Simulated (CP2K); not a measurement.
CSO, 3 atoms in the cell. The structure is monoclinic, space group Cm (No. 8). The conventional cell has a = 5.201 Å, b = 7.256 Å, c = 4.245 Å, α = 90.00°, β = 102.67°, γ = 90.00°. S (site symmetry m) is surrounded by 1 C at 1.56 Å. O (site symmetry m) has 1 C at 1.18 Å as nearest neighbours. C (site symmetry m) is surrounded by 1 O at 1.18 Å. The cell comes from a database or a generator and needn't be the stable form of this composition.

```yaml
Program: CP2K 2026.2
Task: band structure
Functional: TASK
Potentials_or_basis: POTENTIAL_UZH S GTH-SCAN-q6, O GTH-SCAN-q6, C GTH-SCAN-q4; TZVP-MOLOPT-SCAN-GTH basis
Density_cutoff: 11565 eV
k_mesh: 7 × 7 × 7
Occupations: fermi-dirac, width 0.01 eV
Spin: no spin polarisation
SCF_solver: diagonalisation with k points
Quickstep_method: GPW
EPS_DEFAULT: 1.0E-10
EPS_SCF: 1.0E-6
MAX_SCF: 100
SCF_GUESS: ATOMIC
k_points_reduced_by_the_point_group: yes
Mesh_centred_on_Gamma: yes
CHOLESKY: OFF
EPS_EIGVAL: 1.0E-7
MIXING_METHOD: BROYDEN_MIXING
MIXING_ALPHA: 0.4
NBUFFER: 8
NGRIDS: 4
Basis_sets: S TZVP-MOLOPT-SCAN-GTH-q6, O TZVP-MOLOPT-SCAN-GTH-q6, C TZVP-MOLOPT-SCAN-GTH-q4
Potentials: S GTH-SCAN-q6 of POTENTIAL_UZH, O GTH-SCAN-q6 of POTENTIAL_UZH, C GTH-SCAN-q4 of POTENTIAL_UZH
ADDED_MOS: "[12]"
Points_a_segment_of_the_path_NPOINTS: 10
Bands_added_on_the_path: 6
REL_CUTOFF_Ry: 60 Ry
MIXING_BETA_1/bohr: 1.5 1/bohr
CUTOFF_of_the_grids: 850 Ry
```

Potentials or basis: POTENTIAL_UZH S GTH-SCAN-q6, O GTH-SCAN-q6, C GTH-SCAN-q4; TZVP-MOLOPT-SCAN-GTH basis.

Run with:

```console
$ OMP_NUM_THREADS=1 cp2k.psmp -i cso_bands.inp -o cso_bands.out
```

Hardware: 1 thread of Intel(R) Xeon(R) Platinum 8259CL CPU @ 2.50GHz (Skylake/Cascade Lake) (shared host).

Question: Estimate the wall time of this run.

Answer: Wall time 70 s on 1 thread of Intel(R) Xeon(R) Platinum 8259CL CPU @ 2.50GHz (Skylake/Cascade Lake), with other jobs on the host, peak memory 0.54 GiB. Counts: scf iterations 21, k points 100, basis 51, bands 20, force evaluations 1.
